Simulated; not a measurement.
## TaRu (P4/mmm), a vibration from a frozen displacement

These are results of DFT PBE, scalar-relativistic, plane waves, PAW, not measurements. The runs took a 520 eV cutoff, a Γ-centred 16×16×14 mesh and Gaussian smearing (0.15 eV). Spin–orbit coupling is left out, which matters for the heavy elements here. No spin polarisation. Energies are free energies at this smearing, counted from the undisturbed cell; pressure is positive in compression.

Zero of the scan (as given, not relaxed at this level; it stands at 3.2 GPa, and it needn't be the usual structure):

```yaml
crystal:
  lattice:
    - [3.05300, 0.00000, 0.00000]
    - [0.00000, 3.05300, 0.00000]
    - [0.00000, 0.00000, 3.38900]
  atoms:
    - { symbol: Ta, position: [0.50000, 0.50000, 0.50000] }
    - { symbol: Ru, position: [0.00000, 0.00000, 0.00000] }
```

Every Ru atom is moved by x along the Cartesian unit vector (-0.556, -0.556, -0.617); the cell and all other atoms stay fixed. The cell's volume is 31.59 Å³; the moved atoms weigh 101.070 u together and the others 180.948 u. Some rows repeat others by symmetry and weren't run.

| x (Å) | ΔE (meV/cell) | total force on the moved atoms along the move (eV/Å) | pressure (GPa) |
| --- | --- | --- | --- |
| -0.5000 | 908.52 | 4.7696 | 25.2875 |
| -0.4375 | 646.73 | 3.6522 | 19.5640 |
| -0.3750 | 446.83 | 2.7826 | 14.8494 |
| -0.3125 | 294.78 | 2.1067 | 11.0521 |
| -0.2500 | 180.89 | 1.5588 | 8.0872 |
| -0.1875 | 98.13 | 1.0980 | 5.8720 |
| -0.1250 | 42.41 | 0.6949 | 4.3479 |
| -0.0625 | 10.41 | 0.3351 | 3.4602 |
| 0.0000 | 0.00 | 0.0000 | 3.1691 |
| 0.0625 | 10.41 | -0.3351 | 3.4602 |
| 0.1250 | 42.41 | -0.6949 | 4.3479 |
| 0.1875 | 98.13 | -1.0980 | 5.8720 |
| 0.2500 | 180.89 | -1.5588 | 8.0872 |
| 0.3125 | 294.78 | -2.1067 | 11.0521 |
| 0.3750 | 446.83 | -2.7826 | 14.8494 |
| 0.4375 | 646.73 | -3.6522 | 19.5640 |
| 0.5000 | 908.52 | -4.7696 | 25.2875 |

Question: What frequency belongs to this motion?

Answer: The force constant is k = −dF/dx = 5.362 eV/Å², from the parabola through x = -0.0625, 0 and 0.0625. In every cell the moved atoms swing against the rest, so the mass is μ = m₁m₂/(m₁ + m₂) = 64.848 u, and ν̃ = 521.5 cm⁻¹ × √(|k|/μ) = 150 cm⁻¹, at this cell's pressure of 3.2 GPa. The pattern needn't be a normal mode: ν̃² is then a weighted mean of the squared nonzero frequencies at the zone centre of this cell, so it lies between the lowest and the highest of them.

Question: How far does the harmonic law reach?

Answer: At x = -0.500 Å, kx²/2 = 670.28 meV against the computed 908.52 meV (+35.5 %): the well stiffens in this direction at large amplitude.

Question: The pressure changes with x². What does that say about the frequency under compression?

Answer: With E = k(V)x²/2, k ∝ V^(−2γ) and x scaling with the cell as V^(1/3), P − P0 = −∂E/∂V = (2γ − 2/3) ΔE/V. At x = 0.1250 Å, V(P − P0) = 31.59 × 1.17879 / 160.2 eV = 232.41 meV and ΔE = 42.41 meV, so γ = 1/3 + V(P − P0)/(2ΔE) = 3.07. This is the Grüneisen parameter of the motion under uniform scaling of the cell: shrinking the cell evenly by 1 % in volume raises the frequency by about 3.07 %.

In a metal these slopes depend on the k mesh and the smearing.

Cost: 9 runs of about 8.5 core-minutes in all, on Intel Xeon Platinum 8259CL (Skylake/Cascade Lake) (shared hosts).